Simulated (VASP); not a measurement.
# AlAs (F-43m) in VASP: notebook

The runs below take AlAs through dielectric tensor, with PBE.

Program: VASP 6.6.1. These are calculated values, not measurements. Logs are shortened: lines on timing, memory, paths and dates and some standing lists are left out, and cuts for length are marked.

## (1) The crystal as given

Symmetry: F-43m, No. 216, cubic system. Conventional cell: a = 5.661 Å, b = 5.661 Å, c = 5.661 Å, α = 90.00°, β = 90.00°, γ = 90.00°. As (site symmetry -43m) is surrounded by 4 Al at 2.45 Å. Al (site symmetry -43m) is surrounded by 4 As at 2.45 Å.

## (2) Dielectric tensor, PBE

The input, INCAR:

```
SYSTEM = AlAs
  ALGO = Normal
  EDIFF = 1E-8
  ENCUT = 400
  GGA = PE
  ISIF = 2
  ISMEAR = 0
  LASPH = .TRUE.
  LCHARG = .FALSE.
  LEPSILON = .TRUE.
  LREAL = .FALSE.
  LWAVE = .FALSE.
  NELM = 100
  PREC = Accurate
  SIGMA = 0.01
```

The input, KPOINTS:

```
k-points
0
G
  7 7 7
  0 0 0
```

The input, POSCAR:

```
AlAs
1.0
    0.0000000000      2.8304000000      2.8304000000
    2.8304000000      0.0000000000      2.8304000000
    2.8304000000      2.8304000000      0.0000000000
As Al
1 1
Direct
    0.7500000000      0.7500000000      0.7500000000
    0.0000000000      0.0000000000      0.0000000000
```

Potentials or basis: VASP PAW PBE potentials, release 64 (As, Al).

The run is started by

```sh
> cat potpaw_PBE.64/As/POTCAR potpaw_PBE.64/Al/POTCAR > POTCAR
> mpirun -np 1 vasp_std > vasp.out
```

OUTCAR:

```text
SYSTEM = AlAs
   EDIFF = 1E-8
   ENCUT = 400
   GGA = PE
   ISIF = 2
   ISMEAR = 0
   LASPH = .TRUE.
   LEPSILON = .TRUE.
   LREAL = .FALSE.
   NELM = 100
   PREC = Accurate

 Found     20 irreducible k-points:

 Following reciprocal coordinates:
            Coordinates               Weight
  0.000000  0.000000  0.000000      1.000000
  0.142857  0.000000  0.000000      8.000000
  0.285714  0.000000  0.000000      8.000000
  0.428571  0.000000  0.000000      8.000000
  0.142857  0.142857  0.000000      6.000000
  0.285714  0.142857  0.000000     24.000000
   k-points           NKPTS =     20   k-points in BZ     NKDIM =     20   number of bands    NBANDS=      8
   number of dos      NEDOS =    301   number of ions     NIONS =      2
   total plane-waves  NPLWV =  21952
   dimension x,y,z NGX =    28 NGY =   28 NGZ =   28
   dimension x,y,z NGXF=    56 NGYF=   56 NGZF=   56
   ions per type =               1   1
   NGX,Y,Z   is equivalent  to a cutoff of  11.63, 11.63, 11.63 a.u.
   NGXF,Y,Z  is equivalent  to a cutoff of  23.26, 23.26, 23.26 a.u.
 SYSTEM =  AlAs
   PREC   = accura    normal or accurate (medium, high low for compatibility)
   ISTART =      0    job   : 0-new  1-cont  2-samecut
   ICHARG =      2    charge: 1-file 2-atom 10-const
   ISPIN  =      1    spin polarized calculation?
   LNONCOLLINEAR =      F non collinear calculations
   LSORBIT =      F    spin-orbit coupling
   LASPH  =      T    aspherical Exc in radial PAW
   ENCUT  =  400.0 eV  29.40 Ry    5.42 a.u.   6.53  6.53  6.53*2*pi/ulx,y,z
   NELM   =    100;   NELMIN=  2; NELMDL= -5     # of ELM steps
   EDIFF  = 0.1E-07   stopping-criterion for ELM
   LREAL  =      F    real-space projection
   EDIFFG = 0.1E-06   stopping-criterion for IOM
   NSW    =      0    number of steps for IOM
   IBRION =     -1    ionic relax: 0-MD 1-quasi-New 2-CG
   NFREE  =      0    steps in history (QN), initial steepest desc. (CG)
   ISIF   =      2    stress and relaxation
   ISYM   =      2    0-nonsym 1-usesym 2-fastsym
   POTIM  = 0.5000    time-step for ionic-motion
   TEBEG  =    0.0;   TEEND  =   0.0 temperature during run
   PSTRESS=    0.0 pullay stress
   NELECT =       8.0000    total number of electrons
   NUPDOWN=      -1.0000    fix difference up-down
   EMIN   =  10.00;   EMAX   =-10.00  energy-range for DOS
   EFERMI =   0.00;   METHOD = LEGACY
   ISMEAR =     0;   SIGMA  =   0.01  broadening in eV -4-tet -1-fermi 0-gaus
   EFERMI_NEDOS =   21; number of points for ismear=-14 and -15
   IALGO  =     38    algorithm
   IMIX   =      4    mixing-type and parameters
     AMIX     =   0.40;   BMIX     =  1.00
     AMIX_MAG =   1.60;   BMIX_MAG =  1.00
  volume/ion in A,a.u.               =      22.67       153.02
  Fermi-wavevector in a.u.,A,eV,Ry     =   0.918150  1.735052 11.469706  0.843000
  Thomas-Fermi vector in A             =   2.043199
   LORBIT       =      0    0 simple, 1 ext, 2 COOP (PROOUT), +10 PAW based schemes
   GGA     = PE    functional components
   LHFCALC =     F    Hartree Fock is set to
   AEXX    =    0.0000 exact exchange contribution
   IVDW    =     0    specifies the selected vdW correction
   LEPSILON=     T    determine dielectric tensor
   LRPA    =     F    only Hartree local field effects (RPA)
 non-spin polarized calculation
 Gauss-broadening in eV      SIGMA  =   0.01
  energy-cutoff  :      400.00
  volume of cell :       45.35
 maximum number of plane-waves:       869
 NGX is ok and might be reduce to    28
   NGX = 13   NGY = 13   NGZ = 13

--------------------------------------- Ionic step        1  -------------------------------------------

 number of electron       7.9999999 magnetization

 E-fermi :   3.9968     XC(G=0):  -9.0408

 val. band max:        3.8912541700   @ k =   0.0000   0.0000   0.0000
 cond. band min:       5.4348687014   @ k =   0.4286   0.4286   0.0000
 fundamental gap:      1.5436145314
 Fermi energy:         3.9968216655

 k-point     1 :       0.0000    0.0000    0.0000
  band No.  band energies     occupation
      1      -7.9738      2.00000
      2       3.8913      2.00000
      3       3.8913      2.00000
      4       3.8913      2.00000
      5       5.9520      0.00000
      6       8.1772      0.00000
      7       8.1772      0.00000
      8       8.1772      0.00000

 k-point     2 :       0.1429    0.0000    0.0000
  band No.  band energies     occupation
      1      -7.7749      2.00000
      2       2.1787      2.00000
      3       3.6878      2.00000
      4       3.6878      2.00000
      5       6.7235      0.00000
      6       8.5268      0.00000
      7       8.5268      0.00000
      8       8.7811      0.00000

 k-point     3 :       0.2857    0.0000    0.0000
  band No.  band energies     occupation
      1      -7.2406      2.00000
      2       0.0012      2.00000
      3       3.3265      2.00000
      4       3.3265      2.00000
      5       6.3968      0.00000
      6       8.8030      0.00000
      7       8.8030      0.00000
      8      10.8668      0.00000

 k-point     4 :       0.4286    0.0000    0.0000
  band No.  band energies     occupation
      1      -6.6582      2.00000
      2      -1.4634      2.00000
      3       3.0961      2.00000
      4       3.0961      2.00000
      5       6.0769      0.00000
      6       8.6119      0.00000
      7       8.6119      0.00000
      8      11.6544      0.00000

 k-point     5 :       0.1429    0.1429    0.0000
  band No.  band energies     occupation
      1      -7.7080      2.00000
      2       2.2452      2.00000
      3       3.2718      2.00000
      4       3.2718      2.00000
      5       7.3801      0.00000
      6       7.5979      0.00000
      7       9.2005      0.00000
      8       9.2005      0.00000

 k-point     6 :       0.2857    0.1429    0.0000
  band No.  band energies     occupation
      1      -7.2806      2.00000
      2       0.5776      2.00000
      3       2.8072      2.00000
      4       2.8491      2.00000
      5       7.1377      0.00000
      6       8.2043      0.00000
      7       9.4817      0.00000
      8       9.8362      0.00000

 [... further k-points ...]

  FORCE on cell =-STRESS in cart. coord.  units (eV):
  Direction    XX          YY          ZZ          XY          YZ          ZX
  --------------------------------------------------------------------------------------
  -------------------------------------------------------------------------------------
  Total        0.7797891      0.7797891      0.7797891      0.0000000      0.0000000      0.0000000
  in kB       27.5495351     27.5495351     27.5495351      0.0000000      0.0000000      0.0000000
  external PRESSURE =      27.5495351 kB  Pullay stress =       0.0000000 kB

 VOLUME and BASIS-vectors are now :
 -----------------------------------------------------------------------------
  energy-cutoff  :      400.00
  volume of cell :       45.35
      direct lattice vectors                 reciprocal lattice vectors
     0.000000000  2.830400000  2.830400000    -0.176653477  0.176653477  0.176653477
     2.830400000  0.000000000  2.830400000     0.176653477 -0.176653477  0.176653477
     2.830400000  2.830400000  0.000000000     0.176653477  0.176653477 -0.176653477

 POSITION                                       TOTAL-FORCE (eV/Angst)
 -----------------------------------------------------------------------------------
      4.24560      4.24560      4.24560        -0.000000     -0.000000     -0.000000
      0.00000      0.00000      0.00000         0.000000      0.000000      0.000000
 -----------------------------------------------------------------------------------
    total drift:                                0.000000      0.000000      0.000000

  FREE ENERGIE OF THE ION-ELECTRON SYSTEM (eV)
  ---------------------------------------------------
  free  energy   TOTEN  =        -9.3701653882 eV

  energy  without entropy=       -9.3701653882  energy(sigma->0) =       -9.37016539

 HEAD OF MICROSCOPIC STATIC DIELECTRIC TENSOR (INDEPENDENT PARTICLE, excluding Hartree and local field effects)
 ------------------------------------------------------
          10.735365    -0.000000     0.000000
          -0.000000    10.735365     0.000000
           0.000000    -0.000000    10.735365
 ------------------------------------------------------

 Free energy of the ion-electron system (eV)
  ---------------------------------------------------
  ---------------------------------------------------
  free energy    TOTEN  =        -1.26796855 eV

  energy without entropy =       -1.26796855

------------------------ aborting loop because EDIFF is reached ----------------------------------------

--------------------------------------- Ionic step        2  -------------------------------------------

------------------------ aborting loop because EDIFF is reached ----------------------------------------

--------------------------------------- Ionic step        3  -------------------------------------------

 Free energy of the ion-electron system (eV)
  ---------------------------------------------------
  ---------------------------------------------------
  free energy    TOTEN  =        -1.26796921 eV

  energy without entropy =       -1.26796921

------------------------ aborting loop because EDIFF is reached ----------------------------------------

 PIEZOELECTRIC TENSOR FIELD DIRECTION 3  (e Angst)
 -----------------------------------------------------------------------------
    -0.00029  1.90667  0.00000           (  0.00000 -0.04795  0.00000)
     1.90667 -0.00029  0.00000           ( -0.04795  0.00000  0.00000)
     0.00000  0.00000 -0.00087           (  0.00000  0.00000  0.00000)

 PIEZOELECTRIC TENSOR FIELD DIRECTION 3  (C/m^2)
 -----------------------------------------------------------------------------
    -0.00010  0.67362  0.00000
     0.67362 -0.00010  0.00000
     0.00000  0.00000 -0.00031

 MACROSCOPIC STATIC DIELECTRIC TENSOR (including local field effects in DFT)
 ------------------------------------------------------
          10.180891     0.000000     0.000000
           0.000000    10.180891    -0.000000
           0.000000    -0.000000    10.180891
 ------------------------------------------------------

 PIEZOELECTRIC TENSOR (including local field effects)  for field in x, y, z        (e  Angst)
          XX          YY          ZZ          XY          YZ          ZX
  --------------------------------------------------------------------------------
  x     0.00000    -0.00000    -0.00000     0.00000     1.91338     0.00000
  y     0.00000    -0.00000     0.00000     0.00000     0.00000     1.91338
  z    -0.00000    -0.00000     0.00000     1.91338     0.00000     0.00000

 PIEZOELECTRIC TENSOR (including local field effects)  for field in x, y, z        (C/m^2)
          XX          YY          ZZ          XY          YZ          ZX
  --------------------------------------------------------------------------------
  x     0.00000    -0.00000    -0.00000     0.00000     0.67599     0.00000
  y     0.00000    -0.00000     0.00000     0.00000     0.00000     0.67599
  z    -0.00000    -0.00000     0.00000     0.67599     0.00000     0.00000

 BORN EFFECTIVE CHARGES (including local field effects) (in |e|, cummulative output)
 ---------------------------------------------------------------------------------
 ion    1
    1    -2.17442     0.00000     0.00000
    2    -0.00000    -2.17442     0.00000
    3     0.00000    -0.00000    -2.17442
 ion    2
    1     2.17442     0.00000    -0.00000
    2     0.00000     2.17442     0.00000
    3     0.00000     0.00000     2.17442
```

Wall time 49 s (1 thread of Intel Xeon 6975P-C (Granite Rapids), shared host); peak memory 0.19 GiB.

These settings aren't checked as converged: the numbers below hold their error.

Results:

```
Band gap on the k mesh                  : 1.54 eV, indirect (least direct gap 2.06 eV)
Electronic dielectric tensor (diagonal) : 10.18
Born charges (mean of the diagonal)     : As -2.17; Al +2.17 e
```

Caveat: an odd mesh through Γ misses points on the zone boundary, where band edges often lie.

## (3) Dielectric tensor, PBE

Changes to INCAR since step 2:

```diff
@@ -3,3 +3,3 @@
   EDIFF = 1E-8
-  ENCUT = 400
+  ENCUT = 500
   GGA = PE
```

KPOINTS is that of step 2.

POSCAR is that of step 2.

Potentials or basis: VASP PAW PBE potentials, release 64 (As, Al).

The run is started by

```sh
> cat potpaw_PBE.64/As/POTCAR potpaw_PBE.64/Al/POTCAR > POTCAR
> mpirun -np 1 vasp_std > vasp.out
```

OUTCAR:

```text
SYSTEM = AlAs
   EDIFF = 1E-8
   ENCUT = 500
   GGA = PE
   ISIF = 2
   ISMEAR = 0
   LASPH = .TRUE.
   LEPSILON = .TRUE.
   LREAL = .FALSE.
   NELM = 100
   PREC = Accurate

 Found     20 irreducible k-points:

 Following reciprocal coordinates:
            Coordinates               Weight
  0.000000  0.000000  0.000000      1.000000
  0.142857  0.000000  0.000000      8.000000
  0.285714  0.000000  0.000000      8.000000
  0.428571  0.000000  0.000000      8.000000
  0.142857  0.142857  0.000000      6.000000
  0.285714  0.142857  0.000000     24.000000
   k-points           NKPTS =     20   k-points in BZ     NKDIM =     20   number of bands    NBANDS=      8
   number of dos      NEDOS =    301   number of ions     NIONS =      2
   total plane-waves  NPLWV =  27000
   dimension x,y,z NGX =    30 NGY =   30 NGZ =   30
   dimension x,y,z NGXF=    60 NGYF=   60 NGZF=   60
   ions per type =               1   1
   NGX,Y,Z   is equivalent  to a cutoff of  12.46, 12.46, 12.46 a.u.
   NGXF,Y,Z  is equivalent  to a cutoff of  24.92, 24.92, 24.92 a.u.
 SYSTEM =  AlAs
   PREC   = accura    normal or accurate (medium, high low for compatibility)
   ISTART =      0    job   : 0-new  1-cont  2-samecut
   ICHARG =      2    charge: 1-file 2-atom 10-const
   ISPIN  =      1    spin polarized calculation?
   LNONCOLLINEAR =      F non collinear calculations
[... 178 lines left out ...]
  ---------------------------------------------------
  free energy    TOTEN  =        -1.26835665 eV

  energy without entropy =       -1.26835665

------------------------ aborting loop because EDIFF is reached ----------------------------------------

 PIEZOELECTRIC TENSOR FIELD DIRECTION 3  (e Angst)
 -----------------------------------------------------------------------------
    -0.00029  1.90645  0.00000           (  0.00000 -0.04792  0.00000)
     1.90645 -0.00029  0.00000           ( -0.04792  0.00000  0.00000)
     0.00000  0.00000 -0.00088           (  0.00000  0.00000  0.00000)

 PIEZOELECTRIC TENSOR FIELD DIRECTION 3  (C/m^2)
 -----------------------------------------------------------------------------
    -0.00010  0.67354  0.00000
     0.67354 -0.00010  0.00000
     0.00000  0.00000 -0.00031

 MACROSCOPIC STATIC DIELECTRIC TENSOR (including local field effects in DFT)
 ------------------------------------------------------
          10.180547    -0.000000    -0.000000
          -0.000000    10.180547     0.000000
          -0.000000     0.000000    10.180547
 ------------------------------------------------------

 PIEZOELECTRIC TENSOR (including local field effects)  for field in x, y, z        (e  Angst)
          XX          YY          ZZ          XY          YZ          ZX
  --------------------------------------------------------------------------------
  x    -0.00000    -0.00000    -0.00000     0.00000     1.91316     0.00000
  y    -0.00000     0.00000     0.00000     0.00000     0.00000     1.91316
  z    -0.00000    -0.00000     0.00000     1.91316     0.00000     0.00000

 PIEZOELECTRIC TENSOR (including local field effects)  for field in x, y, z        (C/m^2)
          XX          YY          ZZ          XY          YZ          ZX
  --------------------------------------------------------------------------------
  x    -0.00000    -0.00000    -0.00000     0.00000     0.67591     0.00000
  y    -0.00000     0.00000     0.00000     0.00000     0.00000     0.67591
  z    -0.00000    -0.00000     0.00000     0.67591     0.00000     0.00000

 BORN EFFECTIVE CHARGES (including local field effects) (in |e|, cummulative output)
 ---------------------------------------------------------------------------------
 ion    1
    1    -2.17447    -0.00000     0.00000
    2     0.00000    -2.17447    -0.00000
    3    -0.00000     0.00000    -2.17447
 ion    2
    1     2.17447     0.00000     0.00000
    2     0.00000     2.17447     0.00000
    3     0.00000    -0.00000     2.17447
```

OSZICAR:

```text
N       E                     dE             d eps       ncg     rms          rms(c)
DAV:   1     0.130705038851E+02    0.13071E+02   -0.28255E+03   320   0.693E+02
[... 13 lines left out ...]
RMM:   6    -0.126713806190E+01   -0.55326E-03   -0.57907E-05  1729   0.494E-02    0.150E-02
RMM:   7    -0.126827374675E+01   -0.11357E-02   -0.24370E-05  1679   0.367E-02    0.184E-03
RMM:   8    -0.126836631864E+01   -0.92572E-04   -0.11226E-06  1793   0.503E-03    0.516E-04
RMM:   9    -0.126835914033E+01    0.71783E-05   -0.13614E-07  1770   0.193E-03    0.149E-04
RMM:  10    -0.126835811072E+01    0.10296E-05   -0.35154E-07  1774   0.530E-04    0.596E-05
RMM:  11    -0.126835624549E+01    0.18652E-05   -0.47549E-07  1544   0.112E-04    0.146E-05
RMM:  12    -0.126835665453E+01   -0.40903E-06    0.38642E-10   886   0.440E-05    0.281E-06
```

stdout:

```text
POSCAR found type information on POSCAR AsAl
 POSCAR found :  2 types and       2 ions
 scaLAPACK will be used
 LDA part: xc-table for (Slater+PW92), standard interpolation
 POSCAR, INCAR and KPOINTS ok, starting setup
 FFT: planning ... GRIDC
 FFT: planning ... GRID_SOFT
 FFT: planning ... GRID
 WAVECAR not read
 entering main loop
 Linear response reoptimize wavefunctions to high precision
 Linear response G [H, r] |phi>, progress :
  Direction:   1
 Linear response G [H, r] |phi>, progress :
  Direction:   2
 Linear response G [H, r] |phi>, progress :
  Direction:   3
 Linear response to external field (no local field effect), progress :
  Direction:   1
 dielectric tensor                  component  1 :    12.953     6.674     1.429
 Linear response to external field (no local field effect), progress :
  Direction:   2
 dielectric tensor                  component  2 :     6.674    13.166    -1.576
 Linear response to external field (no local field effect), progress :
  Direction:   3
 dielectric tensor                  component  3 :     1.431    -1.577     6.086
 Linear response to external field, progress :
  Direction:   1
 dielectric tensor                  component  1 :    10.181     3.230     1.437
 Linear response to external field, progress :
  Direction:   2
 dielectric tensor                  component  2 :     3.194    10.181     1.281
 Linear response to external field, progress :
  Direction:   3
 dielectric tensor                  component  3 :     2.405     2.262    10.181
 Born effective charges drift removed
```

Wall time 64 s (1 thread of Intel Xeon 6975P-C (Granite Rapids), shared host); peak memory 0.21 GiB.

The run converged, but some of its settings lie outside the range that counts as converged, so its numbers aren't taken as properties of the crystal.

Results:

| Quantity | Value |
| --- | --- |
| Band gap on the k mesh | 1.54 eV, indirect (least direct gap 2.06 eV) |
| Electronic dielectric tensor (diagonal) | 10.18 |
| Born charges (mean of the diagonal) | As -2.17; Al +2.17 e |

Caveat: an odd mesh through Γ misses points on the zone boundary, where band edges often lie.

(Part 1 of 2 ends here.)
